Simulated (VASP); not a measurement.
Input of a VASP 6.6.1 run:

The input POSCAR:

```
Cu3N
1.0
    3.8070000000      0.0000000000      0.0000000000
    0.0000000000      3.8070000000      0.0000000000
    0.0000000000      0.0000000000      3.8070000000
Cu N
3 1
Direct
    0.0000000000      0.0000000000      0.5000000000
    0.0000000000      0.5000000000      0.0000000000
    0.5000000000      0.0000000000      0.0000000000
    0.0000000000      0.0000000000      0.0000000000
```

INCAR.step1

```
SYSTEM = Cu3N
PREC = Accurate ; ENCUT = 520
EDIFF = 1E-5 ; ISMEAR = 0
SIGMA = 0.02 ; LREAL = .False.
LASPH = .True. ; NELM = 80
ALGO = Normal ; ISIF = 2
LWAVE = .True. ; LCHARG = .False.
LMAXMIX = 4 ; GGA = PE
```

INCAR.step2

```
SYSTEM = Cu3N
PREC = Accurate ; ENCUT = 520
EDIFF = 1E-7 ; ISMEAR = 0
SIGMA = 0.02 ; LREAL = .False.
LASPH = .True. ; NELM = 80
ALGO = Normal ; ISIF = 2
LWAVE = .False. ; LCHARG = .False.
LMAXMIX = 4 ; METAGGA = MBJ
ISTART = 1
```

KPOINTS

```
regular mesh
0
Gamma
  8 8 8
  0 0 0
```

File KPOINTS_OPT:

```
path GXMGRX,MR
15
line-mode
reciprocal
 0.0000000000  0.0000000000  0.0000000000  G
 0.0000000000  0.5000000000  0.0000000000  X

 0.0000000000  0.5000000000  0.0000000000  X
 0.5000000000  0.5000000000  0.0000000000  M

 0.5000000000  0.5000000000  0.0000000000  M
 0.0000000000  0.0000000000  0.0000000000  G

 0.0000000000  0.0000000000  0.0000000000  G
 0.5000000000  0.5000000000  0.5000000000  R

 0.5000000000  0.5000000000  0.5000000000  R
 0.0000000000  0.5000000000  0.0000000000  X

 0.5000000000  0.5000000000  0.0000000000  M
 0.5000000000  0.5000000000  0.5000000000  R
```

Potentials or basis: VASP PAW PBE potentials, release 64 (Cu, N).

Launch:

```bash
$ cat potpaw_PBE.64/Cu/POTCAR potpaw_PBE.64/N/POTCAR > POTCAR
$ cp INCAR.step1 INCAR
$ mpirun -np 1 vasp_std > vasp.out
$ cp INCAR.step2 INCAR
$ mpirun -np 1 vasp_std > vasp.out
```

(1) Estimate the band gap along the path.

(2) What does it give for the band gap on the k mesh?

Results:

(1) 0.34 eV, indirect (least direct gap 1.02 eV).

(2) 0.34 eV, indirect (least direct gap 1.02 eV).

Time and hardware: the TB-mBJ band structure behind this (4 atoms in its input) took 2 min of wall time on one MPI rank of Intel Xeon 6975P-C (Granite Rapids). The host was shared with other jobs, which can slow a run.
